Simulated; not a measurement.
# Ba₄LaTiNb₃O₁₅ — ¹³⁵Ba NMR of the central transition

Cell: a computed structure from the Materials Project (it need not be an observed phase), atoms as given.

Space group P3m1 (No. 156); a = 5.8158, c = 11.6940 Å, γ = 120.00°.

```csv
site,Wyckoff,site symmetry,x,y,z
Ba1,1c,3m.,0.6667,0.3333,0.7912
Ba2,1a,3m.,0.0000,0.0000,0.2036
Ba3,1c,3m.,0.6667,0.3333,0.4166
Ba4,1b,3m.,0.3333,0.6667,0.9989
La,1a,3m.,0.0000,0.0000,0.5510
Ti,1a,3m.,0.0000,0.0000,0.8840
Nb7,1c,3m.,0.6667,0.3333,0.0971
Nb8,1b,3m.,0.3333,0.6667,0.3185
Nb9,1b,3m.,0.3333,0.6667,0.6814
O10,3d,.m.,0.0029,0.5014,0.6069
O13,3d,.m.,0.6677,0.8339,0.4007
O16,3d,.m.,0.9993,0.4996,0.2033
O19,3d,.m.,0.6760,0.8380,0.8048
O22,3d,.m.,0.8319,0.1681,0.0035
```

One atom of each set is listed.

Method: Kohn–Sham DFT, PBE, plane waves and PAW, scalar-relativistic, 420 eV cutoff, Γ-centred 5×5×2 k-points, Fermi–Dirac smearing 0.02 eV.

¹³⁵Ba has I = 3/2 and Q = 153.0 mb (Pyykkö 2018); at 28.2 T its Larmor frequency is ν₀ = 120.1 MHz (from the bare nuclear moment; shielding lowers the observed one by a per cent or two). Only the quadrupole interaction is simulated: positions count from each site's isotropic chemical shift, and shift anisotropy, dipolar and J coupling are left out, though they dominate static lines narrower than about 10 kHz.

(1) Give C_Q, η, the quadrupolar product P_Q = |C_Q|(1 + η²/3)^½, the second-order isotropic shift and the breadth of the pattern (static powder) for each Ba site.

Results:

(1) 

```tsv
site	first shell	C_Q (MHz)	η	P_Q (MHz)	δ_QIS (ppm)	breadth (kHz)
Ba1	12 O at 2.74–2.99 Å	-10.3	0.00	10.3	-184	115
Ba2	12 O at 2.85–2.91 Å	-8.16	0.00	8.16	-115	72.1
Ba3	12 O at 2.80–3.00 Å	-8.91	0.00	8.91	-138	86.0
Ba4	12 O at 2.85–2.92 Å	-1.91	0.00	1.91	-6.35	3.97
```

δ_QIS = −(ν_Q²/30ν₀²)[I(I+1) − 3/4](1 + η²/3) × 10⁶ ppm with ν_Q = 3|C_Q|/[2I(2I−1)]; it falls as 1/B₀² in ppm, and the breadth as 1/B₀ in kHz.

An axis of threefold or higher order runs through Ba1, Ba2, Ba3 and Ba4, so V_zz lies along it and η is zero.

The largest force is 0.5 eV/Å, so the atoms aren't at the calculated equilibrium and relaxing them would move these values. Without spin–orbit coupling (the program notes it for Ba) the gradients can shift by some per cent, and by up to a factor of two, as the program warns.

Hardware: 1 thread of Intel Xeon 6975P-C (Granite Rapids) (x86_64; 48 cores open to the job, memory cap 2.5 GiB, no GPU), a shared host with a load of 0.6 a core. Wall time 41 s, CPU time 41 s, peak memory 0.9 GiB.
